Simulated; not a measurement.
# AgI: stress in a strained cell, part 2 of 2

AgI is deformed so: equal xx and yy strain of -3 %. What stress and forces result, by LAPW, PAW and all-electron datasets made for the crystal?

DFT PBEsol; a database cell (COD). «Crystal datasets» are all-electron PAW datasets made for this crystal. Earlier steps stand in the parts before.

### Step 5. Datasets made for this crystal

File input.yaml:

```yaml
crystal:
  lattice:
    - [4.4426, 0.0, 0.0]
    - [0.0, 4.4426, 0.0]
    - [0.0, 0.0, 6.0]
  atoms:
    - { symbol: Ag, position: [0.0, 0.0, 0.0] }
    - { symbol: Ag, position: [0.5, 0.5, 0.0] }
    - { symbol: I, position: [0.5, 0.0, 0.3] }
    - { symbol: I, position: [0.0, 0.5, 0.7] }
kpoints:
  mp_grid: { grid: [5, 5, 4] }
scf:
  occupations: { method: fermi_dirac, width: 0.01 }
hamiltonian:
  xc: pbesol
  pseudopotentials: { kind: all_electron, datasets: crystal }
output:
  forces: true
  stress: true
  eigenvalues: true
  efg: { contact_densities: true }
```

The run is started by

```
dft run input.yaml --threads 1 --pin off --max-ram 6144MiB --backend cpu --events-out ev --progress --plain --runs-dir out
```

The program printed:

```text
hamiltonian.pseudopotentials.datasets: crystal makes datasets for this crystal and solves the spheres of its atoms anew in each pass: cutoff 240.0 eV, the density's 960.0 eV; for an error of 0.50 meV an atom under PBE, 2.0 meV for the cell; an energy difference from a run of another recipe may be off by several times the error for the cell, under r2SCAN by more, where some 0.1 meV an atom stays at smaller errors; Ag in spheres of 1.376 Å, 11 of its electrons in bands, 8 on its site; I in spheres of 1.376 Å, 7 of its electrons in bands, 10 on its site; only band paths and densities of states list, in semicore columns, the levels of the semicore shells that are solved separately: 4s of Ag, 4p of Ag, 4d of I
Ag, I: output.efg is read without spin–orbit coupling, which moves field gradients at and beside such atoms by some per cent and up to a factor of two; PAW files take it under magnetization.noncollinear and magnetization.spin_orbit
Engine: dft
Pseudopotentials: kind: all_electron
Pseudopotential: Ag, paw, valence charge 19, recommended cutoff 240 eV (normal), Koelling and Harmon's equation, gaussian nucleus
Pseudopotential: I, paw, valence charge 17, recommended cutoff 240 eV (normal), Koelling and Harmon's equation, gaussian nucleus
Functional definition: PBEsol
  exchange = pbesol_x
  correlation = pbesol_c
Crystal: 4 atoms, lattice volume = 118.420 Å³
Basis set: ecut = 240 eV, 1015 PW (Γ), exchange–correlation on 48×48×64 points (8 copies of the dense FFT grid, shifted against one another)
Bands: 22, of which v1, the nominal top of the filled ones, is band 18 counted from 1 (17 counted from 0)
Symmetry: 16 space group operations
Space group: P4/nmm (ITA 129), of the structure as read, at distance tolerance 4.9e-5 Å
k-points: 18 of 100
Non-local potential: Ag, projectors of the file, l = 0: 1, l = 1: 1, l = 2: 2
Non-local potential: I, projectors of the file, l = 0: 1, l = 1: 1
PAW form: soft (Blöchl's): semilocal exchange-correlation on the pseudo side does not see the compensation charge
PAW one-centre angular grid: Ag, 590 points (default); XC on its mesh's 1875 points in the sphere
PAW one-centre angular grid: I, 110 points (default); XC on its mesh's 1859 points in the sphere
Initial density: superposition of atomic densities (neutral atoms: chi_scale 0, normalization atom)
Initial wavefunctions: pseudopotential atomic-orbital guess
Functional: x = pbesol(κ = 0.804, μ = 0.12345679012345678), c = pbesol(β = 0.046)
iter 1 solved again at ethr=3.87e-3 eV; its pass at ethr=1.00e-1 eV (dr2=1.39e0 eV) is discarded
SCF iter   1: F=—  HF=-676299.651125 eV  |F-HF|=—  |Δ(HF+E_count)|=         —  Δρ=2.71e-2  dr2=1.23e0  ethr=3.87e-3  ⟨swp⟩=5.4  Hψ=2175  notcnv=0
preconditioner: auto → Resta (q_TF=auto, 2.237 Å⁻¹)  ε∞=7.7  [insulator: Δε(μ)=0.959 eV  Ē_g=7.903 eV  σ=0.010 eV  W_gap=1.00  n_scr=20 (ndim 8)  ℏωp=20.5 eV  f_vac=0.004  D(μ)=0.00/eV (n_scr^D=0)  ε∞_Penn≈7.7]
iter 2 solved again at ethr=3.23e-4 eV; its pass at ethr=3.40e-3 eV (dr2=1.16e-1 eV) is discarded
SCF iter   2: F=—  HF=-676299.394578 eV  |F-HF|=—  |Δ(HF+E_count)|=   2.57e-1  Δρ=8.63e-3  dr2=1.11e-1  ethr=3.23e-4  ⟨swp⟩=3.1  Hψ=1818  notcnv=0  defer=1
SCF iter   3: F=—  HF=-676299.346865 eV  |F-HF|=—  |Δ(HF+E_count)|=   4.77e-2  Δρ=3.95e-3  dr2=2.32e-2  ethr=3.09e-4  ⟨swp⟩=2.1  Hψ=794  notcnv=0
SCF iter   4: F=—  HF=-676299.348040 eV  |F-HF|=—  |Δ(HF+E_count)|=   1.17e-3  Δρ=2.10e-3  dr2=4.51e-3  ethr=6.45e-5  ⟨swp⟩=3.7  Hψ=1122  notcnv=0  defer=5
SCF iter   5: F=—  HF=-676299.349417 eV  |F-HF|=—  |Δ(HF+E_count)|=   1.38e-3  Δρ=1.09e-3  dr2=1.27e-3  ethr=1.25e-5  ⟨swp⟩=2.4  Hψ=799  notcnv=0  defer=1
SCF iter   6: F=—  HF=-676299.349473 eV  |F-HF|=—  |Δ(HF+E_count)|=   5.59e-5  Δρ=1.59e-4  dr2=3.35e-5  ethr=3.54e-6  ⟨swp⟩=3.2  Hψ=995  notcnv=0  defer=2
SCF iter   7: F=—  HF=-676299.349519 eV  |F-HF|=—  |Δ(HF+E_count)|=   4.57e-5  Δρ=8.98e-5  dr2=1.05e-5  ethr=9.32e-8  ⟨swp⟩=3.0  Hψ=866  notcnv=0
SCF iter   8: F=—  HF=-676299.349524 eV  |F-HF|=—  |Δ(HF+E_count)|=   5.49e-6  Δρ=1.62e-5  dr2=5.03e-7  ethr=2.92e-8  ⟨swp⟩=3.0  Hψ=822  notcnv=0
SCF iter   9: F=—  HF=-676299.349525 eV  |F-HF|=—  |Δ(HF+E_count)|=   6.25e-7  Δρ=1.02e-5  dr2=1.93e-7  ethr=1.40e-9  ⟨swp⟩=3.0  Hψ=992  notcnv=0
SCF iter  10: F=-676299.349525 eV  HF=-676299.349525 eV  |F-HF|=1.51e-9  |Δ(HF+E_count)|=   6.18e-8  Δρ=4.20e-6  dr2=3.35e-8  ethr=5.37e-10  ⟨swp⟩=2.6  Hψ=734  notcnv=0
SCF 1 converged in 10 iterations: F = -676299.349526 eV  dr2 = 3.35e-8
  Residual-converged pass: ⟨swp⟩=3.6  Hψ=1040  notcnv=0  max |occ|·‖R‖ = 6.4e-6 eV (tolerance 6.7e-6 eV)  dr2=3.40e-8  dr2_onsite=7.60e-9  max |Δocc| = 0.0e0
SCF converged after 10 iterations
Free energy (F): -676299.349526 eV
Harris-Foulkes:  -676299.349526 eV  (|F-HF|=1.51e-9)
Internal energy: -676299.349526 eV  (E = F + TS)
E sigma→0 (E₀):  -676299.349526 eV
Past the cutoff: the bands carry plane waves up to 1.75 times it, of which those up to 1.5 times it add -0.000369 eV an atom, each by itself; the spheres take 0.000448 eV an atom off the energy for waves past 1.75 times it
By the cutoff:   a pressure is off by up to 0.007 GPa (1.2 times the spheres' own share and the shells' term, over an atom's volume, and 0.004 GPa: a bound that held against runs at twice the plane waves)
Past the cutoffs: a stress includes 0.0016 GPa for waves and charges beyond them, in addition to the slope of what the spheres take
In the spheres:  the bands' charges fall short by 1.1e-6 e at most (sound up to 1e-3), those of shells solved beside the bands by 1.8e-7 e (sound up to 5e-4)
Fermi energy:    10.752239 eV
--- Per-component energies (eV) ---
  The terms above E_closure are by the made datasets' own strengths, without shells solved beside the bands.
--- Forces (eV/Å), atoms counted from 1 ---
  atom   1  Ag     0.00000000     0.00000000    -0.00000000
  atom   2  Ag     0.00000000     0.00000000     0.00000000
  atom   3  I      0.00000000     0.00000000    -0.11828143
  atom   4  I      0.00000000     0.00000000     0.11828143
  max |Σ_I F_I| component: 8.67e-19 eV/Å
--- Stress (GPa, compression-positive) ---
       -0.363647       0.000000       0.000000
        0.000000      -0.363647       0.000000
        0.000000       0.000000       0.264514
  P = ⅓ Tr σ = -0.1543 GPa (-1.543 kbar)
  It holds what live shells' own plane waves past their cutoff add
--- PAW observables at the nuclei: V_zz in 10²¹ V/m², potentials from the cell's mean, atoms counted from 1 ---
  atom   1  Ag V_zz =    -0.912927   η = 0.0000   by run symmetry: allowed
            electrostatic potential = -7473.561932 V   contact ρ = 946954.272636 e/Å³
  atom   2  Ag V_zz =    -0.912927   η = 0.0000   by run symmetry: allowed
            electrostatic potential = -7473.561932 V   contact ρ = 946954.272636 e/Å³
  atom   3  I  V_zz =   +14.094664   η = 0.0000   by run symmetry: allowed
            electrostatic potential = -8887.378020 V   contact ρ = 1601484.094128 e/Å³
  atom   4  I  V_zz =   +14.094664   η = 0.0000   by run symmetry: allowed
            electrostatic potential = -8887.378020 V   contact ρ = 1601484.094128 e/Å³
--- Band table (eV; the first three rows and the last of 18) ---
  k-point 0: bands = ["-2.9621", "-2.2321", "4.9377", "5.6106", "5.6861", "5.6861", "5.8521", "6.4688", "6.4688", "7.0319", "7.2044", "7.3323", "7.8195", "8.1178", "8.1178", "9.2352", "10.1795", "10.1795", "11.3180", "13.6125"]
  k-point 1: bands = ["-2.8758", "-2.3335", "4.9978", "5.5116", "5.6020", "5.6020", "5.8524", "6.5460", "6.5460", "7.0450", "7.2382", "7.3323", "7.8195", "8.3371", "8.3371", "8.9542", "9.8462", "9.8462", "12.1749", "13.7825"]
  k-point 2: bands = ["-2.7310", "-2.4935", "5.1099", "5.3623", "5.5329", "5.5329", "5.8527", "6.6045", "6.6045", "7.0582", "7.2504", "7.3322", "7.8195", "8.7264", "8.7264", "8.7957", "9.3561", "9.3561", "13.4287", "14.0409"]
  k-point 17: bands = ["-2.3836", "-2.3561", "5.3895", "5.5986", "5.9880", "6.0519", "6.1421", "6.2432", "6.5202", "6.5419", "6.9837", "7.0546", "7.0945", "7.1841", "7.6289", "8.2163", "8.5055", "8.9942", "14.1802", "14.6547"]
```

It took 9.6 s on 1 thread of Intel Xeon Platinum 8488C (Sapphire Rapids), shared host; peak memory 0.58 GiB.

This run gives: pressure -0.15 GPa; gap on the k mesh 1.14 eV; largest force 0.118 eV/Å; Vzz Ag1 -0.91 (η = 0.00), I3 14.09 (η = 0.00) (10²¹ V/m²).

### Step 6. Side by side

Stress (GPa, compression positive):

```
          method     xx     yy    zz    yz    xz    xy
            LAPW  -0.36  -0.36  0.27  0.00  0.00  0.00
             PAW  -0.37  -0.37  0.25  0.00  0.00  0.00
crystal datasets  -0.36  -0.36  0.26  0.00  0.00  0.00
```

Forces (eV/Å):

```
atom  LAPW x  LAPW y  LAPW z  PAW x  PAW y   PAW z  crystal datasets x  crystal datasets y  crystal datasets z
 Ag1   0.000   0.000   0.000  0.000  0.000   0.000               0.000               0.000               0.000
 Ag2   0.000   0.000   0.000  0.000  0.000   0.000               0.000               0.000               0.000
  I3   0.000   0.000  -0.119  0.000  0.000  -0.120               0.000               0.000              -0.118
  I4   0.000   0.000   0.119  0.000  0.000   0.120               0.000               0.000               0.118
```

```
          method  pressure (GPa)  gap on the k mesh (eV)  largest force (eV/Å)  Vzz Ag1 (10²¹ V/m²)  Vzz I3 (10²¹ V/m²)  SCF cycles, all passes
            LAPW           -0.15                    1.14                 0.119                    –                   –                       9
             PAW           -0.16                    1.14                 0.120                -0.91               13.98                       7
crystal datasets           -0.15                    1.14                 0.118                -0.91               14.09                      10
```

### Step 7. What came out

What follows sums up all 2 parts.

| quantity | value |
| --- | --- |
| pressure | LAPW -0.15, PAW -0.16, crystal datasets -0.15 GPa |
| largest shear or deviatoric stress (LAPW) | 0.42 GPa |

What this shows: The largest part of the stress beyond the pressure is 0.42 GPa in size, in the zz component; the atoms are carried along and not relaxed. No run of the undeformed cell stands beside it, so the pressure holds what the given cell had before the change. PAW: stress within 0.01 GPa of LAPW, forces within 2 meV/Å. Crystal datasets: stress within 0.01 GPa of LAPW, forces within 1 meV/Å. Spin-orbit coupling is left out, though the cell holds I; in elements this heavy it can shift bands and gaps by tenths of an eV.

These are semilocal Kohn-Sham gaps, which aren't the measured quantity. Such gaps usually fall short of the measured ones; spin-orbit coupling, left out here, narrows gaps with I, so the two errors partly cancel.
